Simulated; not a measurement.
CaAs2Pd2:

```xyz
5
Lattice="-2.1549 2.1549 5.1134 2.1549 -2.1549 5.1134 2.1549 2.1549 -5.1134" Properties=species:S:1:pos:R:3 pbc="T T T"
Pd    2.1549    0.0000    2.5567
Pd    0.0000    2.1549    2.5567
As    0.0000    0.0000    6.3432
As    0.0000    0.0000    3.8836
Ca    0.0000    0.0000    0.0000
```

The cell is a database's computed one.

- Program: an electronic-structure code
- Task: relaxation of cell and atoms
- Functional: revPBE
- Potentials or basis: built-in PAW
- Cutoff: 420 eV (not typed: the program's choice for these potentials)
- k mesh: 9 × 9 × 9
- Occupations: fermi-dirac, width 0.05 eV
- Spin: no spin polarisation

At the start: volume 19.00 Å³/atom.

Q: Where does the relaxation end?

A: It ends after 5 steps and the volume is 19.86 Å³/atom (+4.6 %); space group I4/mmm (No. 139, to 0.05 Å).

Step by step:
```tsv
step	energy change (eV)	largest force (eV/Å)	volume (Å³)
1	0.0000	0.0749	94.98
2	-0.0496	0.1179	99.67
3	-0.0509	0.0386	99.33
4	-0.0510	0.0031	99.32
5	-0.0519	0.0033	99.32
```

Final structure:
```cif
data_structure
_symmetry_space_group_name_H-M 'P 1'
_symmetry_Int_Tables_number 1
_cell_length_a 6.0190
_cell_length_b 6.0190
_cell_length_c 6.0190
_cell_angle_alpha 137.241
_cell_angle_beta 137.241
_cell_angle_gamma 62.068
_cell_volume 99.32
loop_
_atom_site_label
_atom_site_type_symbol
_atom_site_fract_x
_atom_site_fract_y
_atom_site_fract_z
_atom_site_occupancy
Pd1 Pd 0.25000 0.75000 0.50000 1
Pd2 Pd 0.75000 0.25000 0.50000 1
As1 As 0.62170 0.62170 0.00000 1
As2 As 0.37830 0.37830 0.00000 1
Ca1 Ca 0.00000 0.00000 0.00000 1
```

Caveat: the plane-wave basis is chosen anew once the cell has moved, so the energies of steps on either side of that aren't comparable; the PAW data sets come from PBE, with cores solved anew for the run's functional, which leaves a small shift of forces and pressure.

Time and hardware: the revPBE cell relaxation behind this (5 atoms in its input) took 15 s of wall time on 2 threads of AMD EPYC 9R45 (Zen 5), with a peak memory of 0.67 GiB. Launch command: `dft run input.yaml --threads 2 --pin off --max-ram 5632MiB --backend cpu --events-out ev --progress --plain --runs-dir out`. The host was shared, so the time is rough. The program was a development build.
